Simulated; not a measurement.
Crystal: TlNi2S2.

```
CELL_PARAMETERS angstrom
-1.89600 1.89600 6.38500
1.89600 -1.89600 6.38500
1.89600 1.89600 -6.38500
ATOMIC_POSITIONS crystal
Tl 0.00000 0.00000 0.00000
Ni 0.25000 0.75000 0.50000
Ni 0.75000 0.25000 0.50000
S 0.64000 0.64000 0.00000
S 0.36000 0.36000 0.00000
```

Base run:

```yaml
Program: an electronic-structure code
Functional: LDA
Potentials_or_basis: built-in PAW
Cutoff: 420 eV
Density_cutoff: 1680 eV
k_mesh: 10 × 10 × 10
Occupations: fermi-dirac, width 0.05 eV
Spin: collinear spin, ferromagnetic start
Starting_moments: "[0.0, 1.0, 1.0, 0.0, 0.0] μB"
```

Its results: band gap on the k mesh none (metal or under the smearing width); pressure -12.2 GPa; net moment 0.00 μB per cell; largest force 2.181 eV/Å.

Q: After a change of settings the same cell gave: band gap on the k mesh none (metal or under the smearing width); pressure 2.0 GPa; net moment 1.53 μB per cell; site moments Tl +0.01; Ni +0.60; S +0.12 μB; largest force 1.332 eV/Å. Which change was it?
A. functional from LDA to PBEsol
B. functional from LDA to BLYP
C. functional from LDA to r2SCAN; cutoff from 420 eV to 500 eV; density cutoff from 1680 eV to 2000 eV

A: B.

BLYP binds less tightly than LDA, so the same cell stands under more pressure.

Caveats: the PAW data sets come from PBE, with cores solved anew for the run's functional, which leaves a small shift of forces and pressure; forces of over 1 eV/Å show positions far from the minimum, so gaps and moduli don't describe the material at rest (some runs); the potentials were made for another functional, which shifts forces and pressure (some runs).

Not every run made on this cell is shown here.

Wall times with 5 atoms in the input: PBEsol single point, 34 s; LDA band structure, 46 s; BLYP band structure, 73 s; r2SCAN band structure, 2.6 min. They ran on 2 threads of various Arm Neoverse and Intel Xeon processors. Launch command: `dft run input.yaml --threads 2 --pin off --max-ram 5632MiB --backend cpu --events-out ev --progress --plain --runs-dir out`. Each time covers all that its run computed. The hosts were shared with other jobs. The program was a development build.
